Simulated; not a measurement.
**Al₂Ru: a faulty run and its cure**

Someone meant to compute Al₂Ru with r2SCAN, plane waves and PAW and wrote this input.

```yaml
crystal:
  lattice:
    - [0.0, 3.9898374997, 4.3915250777]
    - [2.3524746913, 0.0, 4.3915250777]
    - [2.3524746913, 3.9898374997, 0.0]
  atoms:
    - { symbol: Al, position: [0.07906103, 0.42093897, 0.07906103] }
    - { symbol: Al, position: [0.42093897, 0.07906103, 0.42093897] }
    - { symbol: Al, position: [0.17093897, 0.82906103, 0.17093897] }
    - { symbol: Al, position: [0.82906103, 0.17093897, 0.82906103] }
    - { symbol: Ru, position: [0.75, 0.75, 0.75] }
    - { symbol: Ru, position: [0.5, 0.5, 0.5] }
basis:
  ecutwfc: 90
kpoints:
  mp_grid: { grid: [10, 10, 10] }
hamiltonian:
  xc: r2scan
scf:
  occupations: { method: gaussian, width: 0.01 }
  max_iter: 52
output:
  forces: true
  stress: true
  eigenvalues: true
```

Command:

```bash
dft run input.yaml --threads 1 --pin off --max-ram 2560MiB --backend cpu --events-out ev --progress --plain --runs-dir out
```

The program printed (HF is the Harris–Foulkes energy, dr2 the density residual in eV):

```text
Warning: basis.ecutwfc = 90 eV is below the records' recommended 500 eV, and the density's cutoff is lower with it unless basis.ecutrho_ratio is high enough to keep the records' density cutoff: compare with a run at a higher cutoff
Pseudopotential: Al, paw, valence charge 3, recommended cutoff 500 eV (meta_gga)
Pseudopotential: Ru, paw, valence charge 16, recommended cutoff 500 eV (meta_gga)
Crystal: 6 atoms, lattice volume = 82.438 Å³
Basis set: ecut = 90 eV, 163 PW (Γ), exchange–correlation on 80×64×60 points (64 copies of the dense FFT grid, shifted against one another)
Bands: 28, of which v1, the nominal top of the filled ones, is band 22 counted from 1 (21 counted from 0)
Symmetry: 8 space group operations
Space group: Fddd (ITA 70), of the structure as read, at distance tolerance 4.4e-5 Å
k-points: 171 of 1000
PAW frozen core: Al, regenerated for the run's functional (the file was generated under x = pbe(κ = 0.804, μ = 0.2195), c = pbe(β = 0.0667))
PAW frozen core: Ru, regenerated for the run's functional (the file was generated under x = pbe(κ = 0.804, μ = 0.2195), c = pbe(β = 0.0667))
Initial density: superposition of atomic densities, corrected by the library's trained network
SCF iter   1: HF=-13659.961877 eV  Δρ=6.44e-1  dr2=4.02e2  dr2_τ=3.91e1
SCF iter   2: HF=-13468.047817 eV  Δρ=3.22e-1  dr2=6.67e1  dr2_τ=1.84e0
SCF iter   3: HF=-13443.676972 eV  Δρ=1.35e-1  dr2=9.00e0  dr2_τ=4.60e-1
automatic band count: iteration 3 solves 27 bands in place of 28: the levels show a gap, and the empty bands left out lie too high to hold charge; the band table lists the bands solved (type scf.n_extra_bands for more)
SCF iter   4: HF=-13439.635876 eV  Δρ=1.64e-2  dr2=1.66e-1  dr2_τ=1.20e-2
automatic band count: iteration 4 solves 28 bands in place of 27: the levels no longer show a gap clear of their residuals, so the SCF keeps every band
   ...
SCF iter   7: HF=-13439.667903 eV  Δρ=7.39e-5  dr2=3.85e-6  dr2_τ=1.06e-7
SCF iter   8: HF=-13439.667905 eV  Δρ=2.07e-5  dr2=5.29e-7  dr2_τ=2.85e-8
SCF iter   9: F=-13439.667905 eV  HF=-13439.667905 eV  Δρ=1.44e-6  dr2=1.70e-9  dr2_τ=2.91e-10
Error: refused after 9 iterations: one_centre_occupation = 2.42e0 (threshold 2.00e0); read on the Ru atom at site 5 (counted from 0), in its partial waves of l = 1. The loop had accepted its state. The figure is how many electrons the atom's PAW partial-wave expansion lays in one spin orbital inside its sphere …
```

Task: What is the cause?
A. A cutoff far under the potentials' need
B. Two atoms' positions swapped
C. Starting moments far too small
D. A Hubbard U on a shell that the atom lacks
E. A key that the program doesn't know

Result: A. The plane waves can't represent the pseudo-wavefunctions. The cure is the recommended cutoff.

Mended input, as a difference (which also takes the iteration limit of the reference run):

```diff
 basis:
-  ecutwfc: 90
+  ecutwfc: 500
 scf:
-  max_iter: 52
```

The mended run converges, with a pressure of 0.04 GPa, a largest force of 0.002 eV/Å, a gap on the mesh of 0.17 eV.

The mended run took 81 s on 1 thread of Oxide Virtual Turin-like Processor (Zen 5), with other jobs on the host, peak memory 0.94 GiB.